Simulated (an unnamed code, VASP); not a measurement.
One calculation of BP, two programs

```
B P
1.0
     3.19974    0.00000    0.00000
    -1.59987    2.77106    0.00000
     0.00000    0.00000    5.30562
B P
2 2
Direct
  0.66667 0.33333 0.50038
  0.33333 0.66667 0.00038
  0.66667 0.33333 0.87462
  0.33333 0.66667 0.37462
```

Measurements of this composition are mostly on another form, of space group No. 216.

Alike in both runs: functional PBE; k mesh 12 × 12 × 6; occupations gaussian, width 0.02 eV; no spin polarisation.

The unnamed code relaxed the structure, and its values are those at the end. VASP's run is a single point on that final structure, the one shown.

|  | VASP | unnamed code |
| --- | --- | --- |
| version | VASP 6.6.1 | unnamed code |
| potentials or method | VASP PAW PBE potentials, release 64 (B, P) | scalar-relativistic, plane waves, PAW |
| plane-wave cutoff (eV) | 520 | 420 |
| valence electrons in the cell | 16 | 16 |

|  | VASP | unnamed code | unnamed code less VASP |
| --- | --- | --- | --- |
| gap on the k mesh at the Fermi level (eV) | 1.07 | 1.08 | +0.006 |
| least direct gap on the mesh (eV) | 2.74 | 2.74 | +0.005 |
| pressure (GPa) | -0.2 | 0.0 | +0.23 |

The functional is the same, so the differences come from potentials, cutoffs and numerics.

A k mesh can miss the band edges.

Cost of the runs:

- unnamed code: 24 s of wall time on 1 thread of an Arm Neoverse V2, started by `dft run input.yaml --threads 1 --pin off --max-ram 2560MiB --backend cpu --events-out ev --progress --plain --runs-dir out`.

Each time is that of a single run on a host shared with other jobs, which can slow it. The unnamed code's time covers its whole relaxation, of 6 steps. The unnamed code was a development build.
